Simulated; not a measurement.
TiSi:

```
CELL_PARAMETERS angstrom
3.79895 0.00000 0.00000
0.00000 1.80670 2.13948
0.00000 -1.80670 2.13948
ATOMIC_POSITIONS crystal
Ti 0.00000 0.04484 0.04484
Si 0.50000 0.55666 0.55666
```

The cell comes from a database or a generator and needn't be the stable form of this composition.

| Property | Result |
| --- | --- |
| Program | unnamed code |
| Task | relaxation of cell and atoms |
| Functional | PBE |
| Dispersion | D4 |
| Potentials or basis | built-in PAW |
| Cutoff | 420 eV (not typed: the program's choice for these potentials) |
| k mesh | 7 × 10 × 10 |
| Occupations | fermi-dirac, width 0.05 eV |
| Spin | no spin polarisation |

At the start: volume 14.68 Å³/atom.

Question: How do energy, volume and symmetry change on relaxing?

Answer: It ends after 7 steps and the volume is 14.20 Å³/atom (-3.3 %); space group Cmmm (No. 65, to 0.05 Å).

Step by step:
| step | energy change (eV) | largest force (eV/Å) | volume (Å³) |
| --- | --- | --- | --- |
| 1 | 0.0000 | 0.0440 | 29.37 |
| 2 | -0.0136 | 0.0402 | 28.27 |
| 3 | -0.0148 | 0.0290 | 28.40 |
| 4 | -0.0151 | 0.0012 | 28.43 |
| 5 | -0.0154 | 0.0023 | 28.39 |
| 6 | -0.0154 | 0.0000 | 28.40 |
| 7 | -0.0153 | 0.0000 | 28.40 |

Final structure:
```
Ti Si
1.0
     3.79851    0.00000    0.00000
     0.00000    1.79860    2.07845
     0.00000   -1.79860    2.07845
Ti Si
1 1
Direct
  0.00000 0.05075 0.05075
  0.50000 0.55075 0.55075
```

Caveat: the plane-wave basis is chosen anew once the cell has moved, so the energies of steps on either side of that aren't comparable; pairwise dispersion overbinds metals, which lowers pressure and volume.

Time and hardware: the PBE+D4 cell relaxation behind this (2 atoms in its input) needed 21 s (wall time) on 2 threads of Arm Neoverse V1, with a peak memory of 0.37 GiB. The command was `dft run input.yaml --threads 2 --pin off --max-ram 5632MiB --backend cpu --events-out ev --progress --plain --runs-dir out`. The host was shared, and the program was a development build.
